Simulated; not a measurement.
# MoSe2: the cost of one run

Method: DFT r²SCAN, scalar-relativistic, plane waves, PAW (the target; the first runs use scalar-relativistic PBE).

The COD entry's cell or inner coordinates are ideal or old and differ from later refinements, so a difference from it is no clean test against experiment.

2 further runs of the same task are left out: 1 that didn't finish, 1 set aside as unsound or not needed. Runs told in other sessions of the task aren't counted.

## (1) Starting point

It takes space group P6_3/mmc (No. 194, hexagonal). Conventional cell: a = 3.299 Å, b = 3.299 Å, c = 12.943 Å, α = 90.00°, β = 90.00°, γ = 120.00°. Mo (site symmetry -6m2) has 6 Se at 2.50 Å in its first shell of neighbours. Se (site symmetry 3m) has 3 Mo at 2.50 Å in its first shell of neighbours.

Coordinates:

```
CELL_PARAMETERS angstrom
3.29892 0.00000 0.00000
-1.64946 2.85695 0.00000
0.00000 0.00000 12.94286
ATOMIC_POSITIONS crystal
Mo 0.33333 0.66667 0.25000
Mo 0.66667 0.33333 0.75000
Se 0.33333 0.66667 0.62500
Se 0.66667 0.33333 0.12500
Se 0.33333 0.66667 0.87500
Se 0.66667 0.33333 0.37500
```

The moments start at Mo 2.00 μB.

## (2) Full relaxation (PBE, 8×8×2 mesh)

File input.yaml:

```yaml
crystal:
  lattice:
    - [3.2989230046, 0.0, 0.0]
    - [-1.6494615023, 2.8569511271, 0.0]
    - [0.0, 0.0, 12.9428574577]
  atoms:
    - { symbol: Mo, position: [0.3333333333, 0.6666666667, 0.25], spin: 2.0 }
    - { symbol: Mo, position: [0.6666666667, 0.3333333333, 0.75], spin: 2.0 }
    - { symbol: Se, position: [0.3333333333, 0.6666666667, 0.625] }
    - { symbol: Se, position: [0.6666666667, 0.3333333333, 0.125] }
    - { symbol: Se, position: [0.3333333333, 0.6666666667, 0.875] }
    - { symbol: Se, position: [0.6666666667, 0.3333333333, 0.375] }
basis:
  ecutwfc: 420
  ecutrho_ratio: 4
kpoints:
  mp_grid: { grid: [8, 8, 2] }
hamiltonian:
  xc: pbe
scf:
  occupations: { method: gaussian, width: 0.05 }
output:
  forces: true
  stress: true
  eigenvalues: true
  populations: true
magnetization:
  spin_polarized: true
relax:
  f_tol: 0.03
  max_steps: 60
  cell: { stress_tol: 0.3 }
```

Started as:

```sh
> dft run input.yaml --threads 4 --pin off --max-ram 7168MiB --backend cpu --events-out ev --progress --plain --runs-dir out
```

Q: Estimate wall time and peak memory on 4 threads of Arm Neoverse V2, shared host.

About 31 s, with a peak of 0.67 GiB.
